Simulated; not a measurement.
**Relaxing NbRu**

Computed with DFT r2SCAN, scalar-relativistic, plane waves, PAW. Run with 500 eV cutoff, 14×14×12 k-mesh, Gaussian smearing of 0.10 eV, no spin polarisation.

What was changed: biaxial strain in the a-b plane, c and atoms relaxed: -3.0 %.

Input:

```yaml
crystal:
  lattice:
    - [2.956560492, 0.0, 0.0]
    - [0.0, 2.956560492, 0.0]
    - [0.0, 0.0, 3.4579297194]
  atoms:
    - { symbol: Nb, position: [0.0, 0.0, 0.0] }
    - { symbol: Ru, position: [0.5, 0.5, 0.5] }
basis:
  ecutwfc: 500
kpoints:
  mp_grid: { grid: [14, 14, 12] }
hamiltonian:
  xc: r2scan
scf:
  occupations: { method: gaussian, width: 0.1 }
output:
  forces: true
  stress: true
  eigenvalues: true
relax:
  adjacent_minimum: "off"
  f_tol: 0.008
  max_steps: 40
  cell: { stress_tol: 0.05, fix: [a, b, gamma] }
```

F is the free energy. Steps run on the plane waves of an earlier cell, but the last one, and at times one on the way, on a freshly chosen basis, so a repeated geometry can differ a little in energy. The held parts of the cell keep their stress, so P needn't end at zero.

Steps:

| step | F − F(1) (eV) | largest force component (eV/Å) | V (Å³/atom) | P (GPa) |
| --- | --- | --- | --- | --- |
| 1 | 0.0000 | 0.000 | 15.113 | 11.62 |
| 2 | 0.0024 | 0.000 | 15.666 | 1.91 |
| 3 | -0.0095 | 0.000 | 15.383 | 6.66 |
| 4 | -0.0096 | 0.000 | 15.371 | 6.86 |
| 5 | -0.0099 | 0.000 | 15.371 | 6.86 |

Relaxed structure:

```
CELL_PARAMETERS angstrom
2.95656 0.00000 0.00000
0.00000 2.95656 0.00000
0.00000 0.00000 3.51694
ATOMIC_POSITIONS crystal
Nb 0.00000 0.00000 0.00000
Ru 0.50000 0.50000 0.50000
```

The structure is tetragonal, space group P4/mmm (No. 123). Conventional cell: a = 2.957 Å, b = 2.957 Å, c = 3.517 Å, α = 90.00°, β = 90.00°, γ = 90.00°. Nb (site symmetry 4/mmm) is surrounded by 8 Ru at 2.73 Å and 4 Nb at 2.96 Å. Ru (site symmetry 4/mmm) has 8 Nb at 2.73 Å and 4 Ru at 2.96 Å as nearest neighbours.

The run converged. The run took roughly 2.9 core-minutes.